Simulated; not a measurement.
# SnO (P4/nmm): a series of runs

Aim: see how the results for SnO move with the level of theory and the settings. Levels: B3LYP, HSE06, PBEsol, LDA, r2SCAN. Tasks: band structure, elastic constants, Born charges and dielectric tensor, density of states.

Everything below comes from runs of the program. Logs are shortened: lines on timing, memory, paths and dates and some standing lists are left out, and cuts for length are marked.

## Step 1: The structure

Symmetry: P4/nmm, No. 129, tetragonal system. Conventional cell: a = 3.814 Å, b = 3.814 Å, c = 4.887 Å, α = 90.00°, β = 90.00°, γ = 90.00°. Around Sn (site symmetry 4mm) lie 4 O at 2.23 Å. O (site symmetry -4m2) is surrounded by 4 Sn at 2.23 Å.

The cell is a database's computed one.

## Step 2: Band structure, B3LYP

Contents of input.yaml:

```yaml
crystal:
  lattice:
    - [3.81369522, 0.0, 0.0]
    - [0.0, 3.81369522, 0.0]
    - [0.0, 0.0, 4.8869133]
  atoms:
    - { symbol: Sn, position: [0.5, 0.0, 0.76462614] }
    - { symbol: Sn, position: [0.0, 0.5, 0.23537386] }
    - { symbol: O, position: [0.0, 0.0, 0.0] }
    - { symbol: O, position: [0.5, 0.5, 0.0] }
hamiltonian:
  xc: b3lyp
  pseudopotentials: { kind: paw }
kpoints:
  mp_grid: { grid: [4, 4, 3] }
  band_path:
    path:
      - [[0.0, 0.0, 0.0], [0.0, 0.5, 0.0], [0.5, 0.5, 0.0], [0.0, 0.0, 0.0], [0.0, 0.0, 0.5], [0.0, 0.5, 0.5], [0.5, 0.5, 0.5], [0.0, 0.0, 0.5]]
      - [[0.0, 0.5, 0.0], [0.0, 0.5, 0.5]]
      - [[0.5, 0.5, 0.0], [0.5, 0.5, 0.5]]
    npoints: 4
scf:
  occupations: { method: fermi_dirac, width: 0.05 }
  n_extra_bands: 10
output:
  forces: true
  stress: true
  eigenvalues: true
  fatbands: false
  write_density: true
  write_potential: true
  elf: true
  volumetric_format: npy
```

Potentials or basis: built-in PAW.

Command:

```bash
$ dft run input.yaml --threads 2 --pin off --max-ram 5632MiB --backend cpu --events-out ev --progress --plain --runs-dir out
```

Log:

```text
Warning: output.stress: scf.convergence.dr2_threshold = 1e-7 eV (the SCF's general default) is looser than the 4e-10 eV advised for a printed stress (1e-10 eV for each atom of the cell: 4). What an SCF threshold leaves in a stress goes as its square root, and in the free energy as the threshold itself, and one threshold admits the most on a small cell: of the crystals measured, under no hybrid functional and no lock of the moments, on runs that ended without the residual-converged pass, on stresses that held no estimate of that error, the worst erred by over 100 MPa in a component at 1e-7 eV an atom and by under 5 at 1e-10. Set scf.convergence.dr2_threshold to 4e-10 eV or tighter. The threshold is an SCF's pass mark: one that does not reach it within its budget of iterations ends unconverged, or closes short of it on a stop that the run arms, and scf.convergence.dr2_threshold's page says what that costs each kind of run
Warning: output.stress: scf.exx.energy_threshold = 1e-6 eV is looser than the 4e-8 eV advised for a stress under a hybrid functional (1e-8 eV for each atom of the cell: 4). Every SCF of the exchange loop can meet its threshold on dr2 while the loop round them stops early: no threshold on dr2 bounds what that leaves in the stress. Set scf.exx.energy_threshold to 4e-8 eV or tighter. The threshold is the loop's pass mark: a loop that does not reach it within its budget of cycles ends unconverged, and scf.exx.energy_threshold's page has the law
Warning: RAYON_NUM_THREADS=2 ignored (pool sized by the plan → 2); use --threads N
scf.n_extra_bands = 10 over 20 filled bands (N_el = 40.0): the run solves 30 bands
Engine: dft, x86_64-unknown-linux-gnu
Pseudopotentials: kind: paw
Pseudopotential: Sn, paw, valence charge 14, recommended cutoff 420 eV (normal), Sn.paw
Pseudopotential: O, paw, valence charge 6, recommended cutoff 420 eV (normal), O.paw
Functional definition: B3LYP
  parameter a0 = 0.2
  parameter ax = 0.72
  parameter ac = 0.81
  exchange = (1 - a0 - ax)*slater_x + ax*b88_x + a0*exact_x
  correlation = (1 - ac)*vwn_rpa_c + ac*lyp_c
Crystal: 4 atoms, lattice volume = 71.077 Å³
Basis set: ecut = 420 eV, 1409 PW (Γ), exchange–correlation on 54×54×72 points (8 copies of the dense FFT grid, shifted against one another)
Bands: 30, of which v1, the nominal top of the filled ones, is band 20 counted from 1 (19 counted from 0)
Symmetry: 16 space group operations
Space group: P4/nmm (ITA 129), of the structure as read, at distance tolerance 4.1e-5 Å
k-points: 12 of 48
Non-local potential: Sn, projectors of the file, l = 0: 2, l = 1: 2, l = 2: 2, l = 3: 2
Non-local potential: O, projectors of the file, l = 0: 2, l = 1: 2, l = 2: 1
PAW form: soft (Blöchl's): semilocal exchange-correlation on the pseudo side does not see the compensation charge
PAW frozen core: Sn, regenerated for the run's functional, and the local potential with it (the file was generated under x = pbe(κ = 0.804, μ = 0.2195149727645171), c = pbe(β = 0.06672455060314922))
PAW frozen core: O, regenerated for the run's functional, and the local potential with it (the file was generated under x = pbe(κ = 0.804, μ = 0.2195149727645171), c = pbe(β = 0.06672455060314922))
PAW one-centre angular grid: Sn, 590 points (default); XC on 64 Gauss nodes
PAW one-centre angular grid: O, 110 points (default); XC on 64 Gauss nodes
Initial density: superposition of atomic densities (neutral atoms: chi_scale 0, normalization atom), corrected by the library's trained network
Initial wavefunctions: pseudopotential atomic-orbital guess
Functional: x = 0.1 slater + 0.9 b88, c = 0.19 vwn_rpa + 0.81 lyp, warm-up for x = 0.08 slater + 0.72 b88 + 0.2 exact, c = 0.19 vwn_rpa + 0.81 lyp
SCF iter   1: F=—  HF=-13210.067411 eV  |F-HF|=—  |Δ(HF+E_count)|=         —  Δρ=1.56e-2  dr2=1.50e-1  ethr=1.77e-3  ⟨swp⟩=12.7  Hψ=1777  notcnv=0
[... 36 lines left out ...]
SCF 4 converged in 2 iterations: F = -13216.209568 eV  dr2 = 3.28e-10
  Residual-converged pass: ⟨swp⟩=3.6  Hψ=741  notcnv=0  max |occ|·‖R‖ = 3.6e-7 eV (tolerance 3.7e-7 eV)  dr2=3.29e-10  dr2_onsite=7.22e-12  max |Δocc| = 1.3e-17
hybrid outer 3: dexx = +1.882e-10 eV, tail = 6.73e-10 eV, Δε = 3.54e-5 eV (about 1.47e-5 eV left of the loop's levels), ΔF = 3.98e-5 eV/Å (tail 1.86e-4)
NSCF: frozen V_eff on 39 k-points
hybrid SCF converged: 3 outer / 13 inner (+5 warm-up), last move |dexx| = 1.88e-10 eV, tail = 6.73e-10 eV
Stability not checked: this state was not tested for a lower state beside it, because the functional holds exact exchange (a hybrid, or Hartree-Fock), whose exchange loop this test does not read (fock_operator; see scf.lower_state_search)
Free energy (F): -13216.209568 eV
Frozen-core exchange: fock
Harris-Foulkes:  -13216.209568 eV  (|F-HF|=2.62e-10)
Internal energy: -13216.209567 eV  (E = F + TS)
E sigma→0 (E₀):  -13216.209568 eV
Entropy (-TS):   -0.000000 eV (-0.000 meV/atom)
Fermi energy:    9.995459 eV
--- Per-component energies (eV) ---
  E_band       = -259.129228
  E_kinetic    = 727.919298
  E_local      = -2727.128713  (includes V_loc(G=0)·N_el)
  E_nonlocal   = 30.849304
  E_hartree    = 1473.860219
  E_xc         = -743.949661
  E_vxc        = -310.149775  (∫ρ·V_xc dr)
  E_exx        = -102.540030  (= α·E_x^exact, valence–valence)
  E_paw        = -8690.097724  (= ΣΔE_a)
  E_vpaw       = -723.264159  (= ΣTr[D̂ρ^β])
  E_aug_tail   = 0.004933  (compensation charges beyond the density's cutoff)
  E_ewald      = -3185.358485
  E_core_change = 0.231290  (= ΣΔE_core)
  E_smearing   = -0.000000  (= −TS)
  E_closure    = 0.000000  (closes the sum)
  Σ components = -13216.209568   (vs F -13216.209568, Δ=0.00e0)
--- Forces (eV/Å), atoms counted from 1 ---
  atom   1  Sn     0.00000000     0.00000000     0.03980380
  atom   2  Sn     0.00000000     0.00000000    -0.03980380
  atom   3  O      0.00000000     0.00000000     0.00000000
  atom   4  O      0.00000000     0.00000000     0.00000000
  max |Σ_I F_I| component: 0.00e0 eV/Å
--- Stress (GPa, compression-positive) ---
        3.907721       0.000000       0.000000
        0.000000       3.907721       0.000000
        0.000000       0.000000       3.517235
  P = ⅓ Tr σ = 3.7776 GPa (37.776 kbar)
--- Band table (eV; the first three rows and the last of 12) ---
  k-point 0: bands = ["-14.4230", "-13.9488", "-13.9273", "-13.9273", "-13.8809", "-13.8591", "-13.8292", "-13.8158", "-13.8014", "-13.8014", "-12.6050", "-9.8715", "0.9479", "2.1818", "2.4018", "2.4018", "5.3010", "5.6043", "5.6043", "9.4081", "12.7389", "14.9373", "15.3507", "15.3507", "16.4124", "16.4124", "17.6157", "18.1409", "21.7963", "23.4591"]
  k-point 1: bands = ["-14.4120", "-13.9600", "-13.9067", "-13.9067", "-13.8712", "-13.8485", "-13.8389", "-13.8267", "-13.8241", "-13.8241", "-12.5789", "-9.8719", "-0.3445", "2.4782", "2.4782", "4.6919", "5.2564", "5.5941", "5.5941", "8.0306", "12.3042", "13.8531", "13.8531", "14.5783", "18.2179", "18.4681", "18.4681", "18.8736", "23.7003", "23.7301"]
  k-point 2: bands = ["-14.3860", "-14.0459", "-13.9177", "-13.9146", "-13.9089", "-13.8868", "-13.8380", "-13.8378", "-13.8131", "-13.7873", "-12.0941", "-10.1912", "0.7963", "2.0994", "2.7545", "2.8125", "4.6791", "5.0614", "5.2766", "8.7766", "13.4323", "14.1235", "15.4607", "15.7634", "16.0523", "16.7157", "18.1283", "21.3659", "22.2277", "22.2511"]
  k-point 11: bands = ["-14.3212", "-14.3212", "-13.8948", "-13.8948", "-13.8838", "-13.8838", "-13.8186", "-13.8186", "-13.7842", "-13.7842", "-10.7970", "-10.7970", "-0.4491", "-0.4491", "3.2622", "3.2622", "6.3024", "6.3024", "6.6189", "6.6189", "12.0457", "12.0457", "15.7389", "15.7389", "16.2095", "16.2095", "20.1489", "20.1489", "23.6252", "23.6252"]
```

bands.tsv:

```text
# k_distance	band_0	band_1	band_2	band_3	band_4	band_5	band_6	band_7	band_8	band_9	band_10	band_11	band_12	band_13	band_14	band_15	band_16	band_17	band_18	band_19	band_20	band_21	band_22	band_23	band_24	band_25	band_26	band_27	band_28	band_29
[... 58 lines left out ...]
7.392887	-24.313833	-24.313833	-23.889172	-23.889172	-23.879284	-23.879284	-23.819012	-23.819012	-23.780384	-23.780384	-20.788277	-20.788277	-10.432886	-10.432886	-6.772147	-6.772147	-3.693443	-3.693443	-3.451515	-3.451515	2.347155	2.347155	5.372795	5.372795	6.329550	6.329550	10.406233	10.406233	13.972409	13.972409
7.553601	-24.309804	-24.309804	-23.887641	-23.887641	-23.879278	-23.879278	-23.826098	-23.826098	-23.781445	-23.781445	-20.782332	-20.782332	-10.415903	-10.415903	-6.825581	-6.825581	-3.693413	-3.693413	-3.555274	-3.555274	2.932781	2.932781	4.692287	4.692287	6.482861	6.482861	10.890883	10.890883	14.663006	14.663006
```

rho_z.tsv:

```text
# z_ang	rho[e/angstrom^3]
# format = dft-planar-average/11
# lattice	3.813695220	0.000000000	0.000000000
# lattice	0.000000000	3.813695220	0.000000000
# lattice	0.000000000	0.000000000	4.886913300
# sites	4
# site	50	1.906847610	0.000000000	3.736661653
# site	50	0.000000000	1.906847610	1.150251647
# site	8	0.000000000	0.000000000	0.000000000
# site	8	1.906847610	1.906847610	0.000000000
0.000000	1.032247e0
0.135748	9.791428e-1
0.271495	8.413223e-1
0.407243	6.823514e-1
0.542990	5.837786e-1
0.678738	5.913885e-1
[... 28 lines left out ...]
4.615418	8.413223e-1
4.751166	9.791428e-1
```

Wall time 84 s (2 threads of Intel Xeon 6975P-C (Granite Rapids), shared host); peak memory 0.99 GiB.

Results:

```
Free energy             : -13216.2096 eV
Pressure                : 3.8 GPa
Largest force           : 0.040 eV/Å
Band gap on the k mesh  : 1.21 eV, indirect (least direct gap 3.33 eV)
Band gap along the path : 1.21 eV, indirect (least direct gap 3.30 eV)
```

Forces in eV/Å, atoms in the order of the input:
```
Sn   0.000  0.000  0.040
Sn   0.000  0.000 -0.040
O    0.000  0.000  0.000
O    0.000  0.000  0.000
```

Levels at the corners of the path, in eV from the valence-band top:
| point | band 16 | band 17 | band 18 | band 19 | band 20 | band 21 | band 22 | band 23 | band 24 | band 25 |
| --- | --- | --- | --- | --- | --- | --- | --- | --- | --- | --- |
| Γ | -7.01 | -4.11 | -3.80 | -3.80 | 0.00 | 3.33 | 5.53 | 5.94 | 5.94 | 7.00 |
| X | -5.67 | -5.54 | -5.54 | -3.02 | -3.02 | 4.35 | 4.35 | 7.24 | 7.24 | 7.40 |
| M | -5.84 | -3.11 | -3.11 | -2.20 | -2.20 | 1.21 | 1.21 | 5.82 | 5.82 | 8.62 |
| Γ | -7.01 | -4.11 | -3.80 | -3.80 | 0.00 | 3.33 | 5.53 | 5.94 | 5.94 | 7.00 |
| Z | -4.17 | -3.82 | -3.82 | -3.34 | -2.64 | 2.98 | 4.17 | 4.17 | 4.85 | 9.35 |
| R | -6.09 | -5.50 | -5.50 | -2.08 | -2.08 | 3.72 | 3.72 | 6.74 | 6.74 | 8.05 |
| A | -6.24 | -3.11 | -3.11 | -2.97 | -2.97 | 3.52 | 3.52 | 5.28 | 5.28 | 7.07 |
| Z | -4.17 | -3.82 | -3.82 | -3.34 | -2.64 | 2.98 | 4.17 | 4.17 | 4.85 | 9.35 |
| X | -5.67 | -5.54 | -5.54 | -3.02 | -3.02 | 4.35 | 4.35 | 7.24 | 7.24 | 7.40 |
| R | -6.09 | -5.50 | -5.50 | -2.08 | -2.08 | 3.72 | 3.72 | 6.74 | 6.74 | 8.05 |
| M | -5.84 | -3.11 | -3.11 | -2.20 | -2.20 | 1.21 | 1.21 | 5.82 | 5.82 | 8.62 |
| A | -6.24 | -3.11 | -3.11 | -2.97 | -2.97 | 3.52 | 3.52 | 5.28 | 5.28 | 7.07 |

Caveat: the k mesh is coarse (spacing up to 0.43 Å⁻¹), so the values aren't converged, least of all with exact exchange; the pressure holds a Pulay correction of +0.5 GPa for the finite cutoff; spin-orbit coupling is left out, which moves the levels of the heavy elements; the PAW data sets come from PBE, with cores solved anew for the run's functional, which leaves a small shift of forces and pressure; the thresholds are loose for stress.

## Step 3: Band structure, HSE06

input.yaml, as its differences from that of step 2:

```diff
@@ -11,3 +11,3 @@
 hamiltonian:
-  xc: b3lyp
+  xc: hse06
   pseudopotentials: { kind: paw }
@@ -29,5 +29 @@
   fatbands: false
-  write_density: true
-  write_potential: true
-  elf: true
-  volumetric_format: npy
```

Potentials or basis: built-in PAW.

Command:

```bash
$ dft run input.yaml --threads 2 --pin off --max-ram 5632MiB --backend cpu --events-out ev --progress --plain --runs-dir out
```

Log:

```text
Warning: output.stress: scf.convergence.dr2_threshold = 1e-7 eV (the SCF's general default) is looser than the 4e-10 eV advised for a printed stress (1e-10 eV for each atom of the cell: 4). What an SCF threshold leaves in a stress goes as its square root, and in the free energy as the threshold itself, and one threshold admits the most on a small cell: of the crystals measured, under no hybrid functional and no lock of the moments, on runs that ended without the residual-converged pass, on stresses that held no estimate of that error, the worst erred by over 100 MPa in a component at 1e-7 eV an atom and by under 5 at 1e-10. Set scf.convergence.dr2_threshold to 4e-10 eV or tighter. The threshold is an SCF's pass mark: one that does not reach it within its budget of iterations ends unconverged, or closes short of it on a stop that the run arms, and scf.convergence.dr2_threshold's page says what that costs each kind of run
Warning: output.stress: scf.exx.energy_threshold = 1e-6 eV is looser than the 4e-8 eV advised for a stress under a hybrid functional (1e-8 eV for each atom of the cell: 4). Every SCF of the exchange loop can meet its threshold on dr2 while the loop round them stops early: no threshold on dr2 bounds what that leaves in the stress. Set scf.exx.energy_threshold to 4e-8 eV or tighter. The threshold is the loop's pass mark: a loop that does not reach it within its budget of cycles ends unconverged, and scf.exx.energy_threshold's page has the law
Warning: RAYON_NUM_THREADS=2 ignored (pool sized by the plan → 2); use --threads N
scf.n_extra_bands = 10 over 20 filled bands (N_el = 40.0): the run solves 30 bands
[... 4 set-up lines as earlier in the session ...]
Functional definition: HSE06
  parameter a = 0.25
  parameter omega = 0.11/bohr
  exchange = pbe_x - a*pbe_x_sr(omega) + a*exact_x_sr(omega)
  correlation = pbe_c
Crystal: 4 atoms, lattice volume = 71.077 Å³
Basis set: ecut = 420 eV, 1409 PW (Γ), exchange–correlation on 54×54×72 points (8 copies of the dense FFT grid, shifted against one another)
Bands: 30, of which v1, the nominal top of the filled ones, is band 20 counted from 1 (19 counted from 0)
[... 2 set-up lines as earlier in the session ...]
k-points: 12 of 48
[... 6 set-up lines as earlier in the session ...]
[... 62 lines left out ...]
Harris-Foulkes:  -13190.912749 eV  (|F-HF|=7.28e-12)
Internal energy: -13190.912545 eV  (E = F + TS)
E sigma→0 (E₀):  -13190.912647 eV
Entropy (-TS):   -0.000204 eV (-0.051 meV/atom)
Fermi energy:    9.805921 eV
--- Per-component energies (eV) ---
  E_band       = -268.729770
  E_kinetic    = 725.015982
  E_local      = -2717.757794  (includes V_loc(G=0)·N_el)
  E_nonlocal   = 27.944720
  E_hartree    = 1470.315981
  E_xc         = -719.241337
  E_vxc        = -303.321739  (∫ρ·V_xc dr)
  E_exx        = -111.483280  (= α·E_x^exact, valence–valence)
  E_paw        = -8680.817551  (= ΣΔE_a)
  E_vpaw       = -718.281201  (= ΣTr[D̂ρ^β])
  E_aug_tail   = 0.004792  (compensation charges beyond the density's cutoff)
  E_ewald      = -3185.358485
  E_core_change = 0.464426  (= ΣΔE_core)
  E_smearing   = -0.000204  (= −TS)
  E_closure    = -0.000000  (closes the sum)
  Σ components = -13190.912749   (vs F -13190.912749, Δ=0.00e0)
--- Forces (eV/Å), atoms counted from 1 ---
  atom   1  Sn     0.00000000     0.00000000     0.25535633
  atom   2  Sn     0.00000000     0.00000000    -0.25535633
  atom   3  O      0.00000000     0.00000000     0.00000000
  atom   4  O      0.00000000     0.00000000    -0.00000000
  max |Σ_I F_I| component: 0.00e0 eV/Å
--- Stress (GPa, compression-positive) ---
       -0.987384       0.000000       0.000000
        0.000000      -0.987384       0.000000
        0.000000       0.000000      -0.512357
  P = ⅓ Tr σ = -0.8290 GPa (-8.290 kbar)
--- Band table (eV; the first three rows and the last of 12) ---
  k-point 0: bands = ["-14.7799", "-14.2745", "-14.2494", "-14.2494", "-14.2012", "-14.1761", "-14.1490", "-14.1384", "-14.1210", "-14.1210", "-13.0965", "-10.3197", "0.8780", "2.1591", "2.2163", "2.2163", "5.1906", "5.5086", "5.5086", "9.5645", "12.3115", "14.5203", "14.9849", "14.9849", "16.0974", "16.0974", "17.0659", "17.4249", "21.2040", "22.8651"]
  k-point 1: bands = ["-14.7687", "-14.2858", "-14.2288", "-14.2288", "-14.1916", "-14.1679", "-14.1586", "-14.1477", "-14.1437", "-14.1437", "-13.0697", "-10.3202", "-0.4409", "2.2895", "2.2895", "4.7411", "5.1411", "5.5003", "5.5003", "8.1293", "11.8717", "13.4635", "13.4635", "14.1680", "17.6044", "18.1633", "18.2285", "18.2285", "23.0872", "23.2337"]
  k-point 2: bands = ["-14.7438", "-14.3934", "-14.2402", "-14.2366", "-14.2351", "-14.2074", "-14.1577", "-14.1545", "-14.1328", "-14.1036", "-12.5606", "-10.6403", "0.7147", "2.0715", "2.5922", "2.6371", "4.5689", "4.9484", "5.1854", "8.8988", "13.0024", "13.7465", "15.0653", "15.4135", "15.5759", "16.4271", "17.5675", "20.8758", "21.6957", "21.6978"]
  k-point 11: bands = ["-14.6814", "-14.6814", "-14.2153", "-14.2153", "-14.2087", "-14.2087", "-14.1379", "-14.1379", "-14.1002", "-14.1002", "-11.2477", "-11.2477", "-0.5995", "-0.5995", "3.1302", "3.1302", "6.2221", "6.2221", "6.7173", "6.7173", "11.5234", "11.5234", "15.3455", "15.3455", "15.7479", "15.7479", "19.7483", "19.7483", "23.0796", "23.0796"]
```

It took 85 s on 2 threads of Intel Xeon 6975P-C (Granite Rapids), shared host; peak memory 0.97 GiB.

Results:

| Quantity | Value |
| --- | --- |
| Free energy | -13190.9127 eV |
| Pressure | -0.8 GPa |
| Largest force | 0.255 eV/Å |
| Band gap on the k mesh | 0.52 eV, indirect (least direct gap 2.75 eV) |
| Band gap along the path | 0.52 eV, indirect (least direct gap 2.73 eV) |

Forces on the atoms (eV/Å):
```
Sn   0.000  0.000  0.255
Sn   0.000  0.000 -0.255
O    0.000  0.000  0.000
O    0.000  0.000  0.000
```

Stress tensor (GPa, compression positive):
```
-0.99  0.00  0.00
 0.00 -0.99  0.00
 0.00  0.00 -0.51
```

Levels at the corners of the path, in eV from the valence-band top:
```tsv
point	band 16	band 17	band 18	band 19	band 20	band 21	band 22	band 23	band 24	band 25
Γ	-7.35	-4.37	-4.06	-4.06	0.00	2.75	4.96	5.42	5.42	6.53
X	-5.97	-5.84	-5.84	-3.17	-3.17	3.81	3.81	6.79	6.79	6.87
M	-6.13	-3.34	-3.34	-2.23	-2.23	0.52	0.52	5.09	5.09	8.18
Γ	-7.35	-4.37	-4.06	-4.06	0.00	2.75	4.96	5.42	5.42	6.53
Z	-4.44	-4.07	-4.07	-3.31	-2.83	2.39	3.62	3.62	4.24	8.59
R	-6.40	-5.81	-5.81	-2.20	-2.20	3.13	3.13	6.25	6.25	7.61
A	-6.53	-3.34	-3.34	-3.03	-3.03	2.84	2.84	4.72	4.72	6.48
Z	-4.44	-4.07	-4.07	-3.31	-2.83	2.39	3.62	3.62	4.24	8.59
X	-5.97	-5.84	-5.84	-3.17	-3.17	3.81	3.81	6.79	6.79	6.87
R	-6.40	-5.81	-5.81	-2.20	-2.20	3.13	3.13	6.25	6.25	7.61
M	-6.13	-3.34	-3.34	-2.23	-2.23	0.52	0.52	5.09	5.09	8.18
A	-6.53	-3.34	-3.34	-3.03	-3.03	2.84	2.84	4.72	4.72	6.48
```

Caveat: the k mesh is coarse (spacing up to 0.43 Å⁻¹), so the values aren't converged, least of all with exact exchange; the pressure holds a Pulay correction of +0.4 GPa for the finite cutoff; spin-orbit coupling is left out, which moves the levels of the heavy elements; the PAW data sets come from PBE, with cores solved anew for the run's functional, which leaves a small shift of forces and pressure; the thresholds are loose for stress.

(Continued in part 2 of 2.)
